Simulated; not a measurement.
SnCl₂: rattling a relaxed structure

It was relaxed at this level from a cell as deposited in COD.

Level of theory: DFT PBE, scalar-relativistic, plane waves, PAW. Settings: cutoff 420 eV, Γ-centred mesh 4×6×4 on the computed 12-atom cell, Gaussian smearing of 0.02 eV; no spin polarisation.

The cell below (12 atoms, space group Pnma (No. 62)) is relaxed within its symmetry.

```cif
data_structure
_symmetry_space_group_name_H-M 'P 1'
_symmetry_Int_Tables_number 1
_cell_length_a 8.1367
_cell_length_b 4.3180
_cell_length_c 10.3399
_cell_angle_alpha 90.000
_cell_angle_beta 90.000
_cell_angle_gamma 90.000
_cell_volume 363.28
loop_
_atom_site_label
_atom_site_type_symbol
_atom_site_fract_x
_atom_site_fract_y
_atom_site_fract_z
_atom_site_occupancy
Sn1 Sn 0.22736 0.25000 0.95322 1
Sn2 Sn 0.77264 0.75000 0.04678 1
Sn3 Sn 0.72736 0.25000 0.54678 1
Sn4 Sn 0.27264 0.75000 0.45322 1
Cl1 Cl 0.00848 0.25000 0.13925 1
Cl2 Cl 0.99152 0.75000 0.86075 1
Cl3 Cl 0.50848 0.25000 0.36075 1
Cl4 Cl 0.49152 0.75000 0.63925 1
Cl5 Cl 0.64550 0.25000 0.91218 1
Cl6 Cl 0.35450 0.75000 0.08782 1
Cl7 Cl 0.14550 0.25000 0.58782 1
Cl8 Cl 0.85450 0.75000 0.41218 1
```

For the test it was strained at random (σ = 1.5 % a component), the atoms were moved at random (σ = 0.05 Å), and all was relaxed again on a coarse 4×2×2 mesh (in the run’s order of axes) with 0.10 eV smearing, with no symmetry imposed.

No dispersion correction is applied, so the spacing and binding between layers, chains or molecules are poorly described.

Problem. What happens?

Solution. It returns, within 1 meV/atom of the unmoved cell on that mesh and with the same symmetry when read at 0.1 Å (P1 at 0.01 Å, so small strains and shifts remain). So it is stable against the distortions that fit this cell and that this random move excites. Modes that don't fit the cell aren't tested.

Wall times with 12 atoms in the input, where recorded: PBE single point, 11 s; PBE cell relaxation (2 runs), 74 to 84 s each. They ran on one thread of Intel Xeon Platinum 8488C (Sapphire Rapids). Launch command: `dft run input.yaml --threads 1 --pin off --max-ram 2560MiB --backend cpu --events-out ev --progress --plain --runs-dir out`. The times give a sense of scale, and aren't a controlled comparison. The hosts were shared with other jobs. The program was a development build.
